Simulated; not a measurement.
CdTe: the change of energy above lowest point with volume scale

Free energy against uniform scaling of the volume at fixed shape and fractions; periodic cell, basis, potentials, k mesh and filling as listed. The results are calculated, by an electronic-structure code.

The cell before it is scaled or strained (space group P6_3mc, No. 186):
```
cell vectors (Å)
   4.6333     0.0000     0.0000
  -2.3166     4.0125     0.0000
   0.0000     0.0000     7.6024
atoms (fractions of the cell vectors)
Cd  0.33333  0.66667  0.00036
Cd  0.66667  0.33333  0.50036
Te  0.33333  0.66667  0.37464
Te  0.66667  0.33333  0.87464
```

Settings of every row: functional LDA; dispersion none; potentials PAW; wave cutoff 420 eV; density cutoff 1680 eV; k mesh 6x6x4; k shift 0x0x0; occupations fermi dirac; smearing width 0.1 eV; spin none.

Limits: coarse k mesh, up to 40 meV an atom off; no spin-orbit coupling, which can matter with elements this heavy; the cell comes from a prototype or a list of computed structures and needn't be the stable phase.

| row | volume scale | V (Å³/atom) | energy above lowest point (meV/atom) |
| --- | --- | --- | --- |
| 1 | 0.92 | 32.508 | 0 |
| 2 | 0.9467 | 33.451 | 0.4 |
| 3 | 0.9733 | 34.391 | 7.8 |
| 4 | 1 | 35.334 | ? |
| 5 | 1.0267 | 36.278 | 39.7 |
| 6 | 1.0533 | 37.218 | 62.4 |
| 7 | 1.08 | 38.161 | 88.7 |

Question: what energy above lowest point should row 4 give?

Worked fit of energy above lowest point. Take u = (V_r/V)^(2/3) − 1 with V_r = 35.334 Å³ an atom, which is twice the finite (Eulerian) strain; such expansions in the strain, on which the Birch-Murnaghan equation of state is built, carry the rest volume and the bulk modulus. The shown rows have u = 0.05715, 0.03718, 0.0182, -0.01742, -0.03404, -0.05002. Least squares give energy above lowest point = 21.22 − 904.1 × u + 9096 × u² + 3958 × u³ meV/atom; a parabola predicts inner rows, each left out in turn, worse (root mean square 0.21 against 0.027 meV/atom). All shown rows lie on it to the printed digit. Its lowest point lies at u = 0.0482, or V = 32.93 Å³ an atom, and the curvature there gives the bulk modulus at fixed shape and fractions, B = (4/9)(1 + u)² E″(u)/V = 45.9 GPa. Letting shape and atoms relax would as a rule lower it, by much in layered, chain or molecular crystals. The withheld row has u = 0, so the fit gives 21.22 − 904.1 × (0) + 9096 × (0)² + 3958 × (0)³ = 21.2 meV/atom.

The calculation gave 21.3 meV/atom. The fit lies 0.1 meV/atom (0.11 % of the column's range) below it, one unit of the last digit.

Timing: 7 timed runs behind this (inputs of 4 atoms) took 2.3 to 2.5 s of wall time each (median 2.3 s), on one thread of AMD EPYC 9R45 (Zen 5). The hosts were shared, so the times are rough. The program was a development build.
